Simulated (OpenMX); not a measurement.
The system is SiC (Moissanite 3C).

```
Si C
1.0
     0.00000    2.17900    2.17900
     2.17900    0.00000    2.17900
     2.17900    2.17900    0.00000
Si C
1 1
Direct
  0.00000 0.00000 0.00000
  0.75000 0.75000 0.75000
```

Base run:

* Program: OpenMX 3.8.5
* Functional: PBE
* Potentials or basis: OpenMX 2013 PBE set, Si7.0-s2p1d1, C6.0-s2p2, grid cutoff 300 Ry
* k mesh: 11 × 11 × 11
* Occupations: fermi-dirac, width 0.05 eV
* Spin: no spin polarisation

Its results: band gap on the k mesh 1.59 eV, indirect (least direct gap 4.72 eV); pressure 4.5 GPa.

**Question.** The run is repeated on the same cell with these changes: functional from PBE to LDA; potentials or basis from OpenMX 2013 PBE set, Si7.0-s2p1d1, C6.0-s2p2, grid cutoff 300 Ry to OpenMX 2013 LDA set, Si7.0-s2p2d1, C6.0-s2p2d1, grid cutoff 300 Ry. What comes out?

**Answer.** Band gap on the k mesh 1.42 eV, indirect (least direct gap 4.60 eV); pressure -2.4 GPa.

Caveats: the mesh misses the band edges, which the band path finds closer together; the basis of atomic orbitals isn't converged, which shifts pressures, moduli and gaps.

Wall-clock times with 2 atoms in the input: LDA band structure, 82 s on one thread of Intel Xeon 6975P-C (Granite Rapids); PBE band structure, 89 s on one thread of AMD EPYC 7571. Launch command: `openmx SiC.dat -nt 1 > SiC.std`. This isn't a like-for-like benchmark. The hosts were shared, so the times are rough.
